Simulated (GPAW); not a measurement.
Input of a GPAW 26.7.0 run:

run.py

```python
import numpy as np
from ase.dft.bandgap import bandgap
from ase.io import read, write
from ase.units import GPa
from gpaw import GPAW, PW
from gpaw.spinorbit import soc_eigenstates

atoms = read('POSCAR')

calc = GPAW(mode=PW(800),
            xc='MGGA_X_R2SCAN+MGGA_C_R2SCAN',
            kpts={'size': (6, 6, 6), 'gamma': True},
            occupations={'name': 'fermi-dirac', 'width': 0.05},
            nbands=20,
            convergence={'density': 1e-05, 'energy': 1e-05},
            maxiter=150,
            txt='gpaw.txt')
atoms.calc = calc
energy = atoms.get_potential_energy()
forces = atoms.get_forces()
stress = atoms.get_stress()
calc.write('gs.gpw')
write('result.traj', atoms)
print(f'Energy: {energy:.6f} eV')
print('Forces (eV/A):')
print(forces.round(4))
print('Stress (GPa):', (stress / GPa).round(3))
print('Fermi level:', round(calc.get_fermi_level(), 4), 'eV')
print(f'Gap: {bandgap(calc)[0]:.4f} eV, direct: {bandgap(calc, direct=True)[0]:.4f} eV')

path = atoms.cell.bandpath('GXWKGLUWLK,UX', npoints=60, eps=1e-4)
bs_calc = calc.fixed_density(kpts=path, symmetry='off', nbands=33,
                             convergence={'bands': 'CBM+6.0', 'eigenstates': 1e-6}, txt='bands.txt')
bs = bs_calc.band_structure()
bs.write('bs.json')
print(f'Gap on the path: {bandgap(bs_calc)[0]:.4f} eV')

soc = soc_eigenstates(bs_calc, theta=0, phi=0, ignore_xc_potential=True)
np.savetxt('soc_bands.dat', soc.eigenvalues(), fmt='%.4f')
mesh = soc_eigenstates('gs.gpw', theta=0, phi=0, ignore_xc_potential=True)
np.savetxt('soc_mesh.dat', mesh.eigenvalues(), fmt='%.4f')
print('Fermi level with spin-orbit coupling:', round(mesh.fermi_level, 4), 'eV')
```

POSCAR

```
LaP
1.0
    0.0000000000      3.0125000000      3.0125000000
    3.0125000000      0.0000000000      3.0125000000
    3.0125000000      3.0125000000      0.0000000000
La P
1 1
Direct
    0.0000000000      0.0000000000      0.0000000000
    0.5000000000      0.5000000000      0.5000000000
```

Potentials or basis: GPAW PAW data sets (gpaw-data 1.2.1), pw.

Run with:

```bash
$ OMP_NUM_THREADS=1 python run.py
```

Q: Predict the band gap along the path.

A: None (metal or under the smearing width).

Q: Predict the pressure.

A: 2.0 GPa.

Levels at the corners of the path, in eV from the Fermi level:
```csv
point,band 13,band 14,band 15,band 16,band 17,band 18,band 19,band 20
Γ,0.01,0.01,0.01,0.01,1.89,1.89,1.89,1.89
X,-0.31,-0.31,-0.16,-0.16,0.01,0.01,3.28,3.28
W,-1.24,-1.23,-1.00,-1.00,2.47,2.47,2.47,2.47
K,-1.18,-1.18,-1.05,-1.05,1.53,1.53,3.18,3.18
Γ,0.01,0.01,0.01,0.01,1.89,1.89,1.89,1.89
L,-1.90,-1.90,-1.90,-1.90,2.84,2.84,3.13,3.13
U,-1.18,-1.18,-1.05,-1.05,1.53,1.53,3.18,3.18
W,-1.24,-1.23,-1.00,-1.00,2.47,2.47,2.47,2.47
L,-1.90,-1.90,-1.90,-1.90,2.84,2.84,3.13,3.13
K,-1.18,-1.18,-1.05,-1.05,1.53,1.53,3.18,3.18
U,-1.18,-1.18,-1.05,-1.05,1.53,1.53,3.18,3.18
X,-0.31,-0.31,-0.16,-0.16,0.01,0.01,3.28,3.28
```

Caveat: one-centre terms of the f shell are cut off; spin-orbit coupling was added after a scalar SCF, so levels and gaps hold it while energy, forces, pressure and moments don't; this program's spin-orbit splittings come out too wide for heavy elements; the PAW data sets were made with another functional, which shifts forces and pressure a little.

Timing: the r2SCAN band structure behind this (2 atoms in its input) took 3.5 min of wall time on one thread of Arm Neoverse V2. The host was shared, so the time is rough.
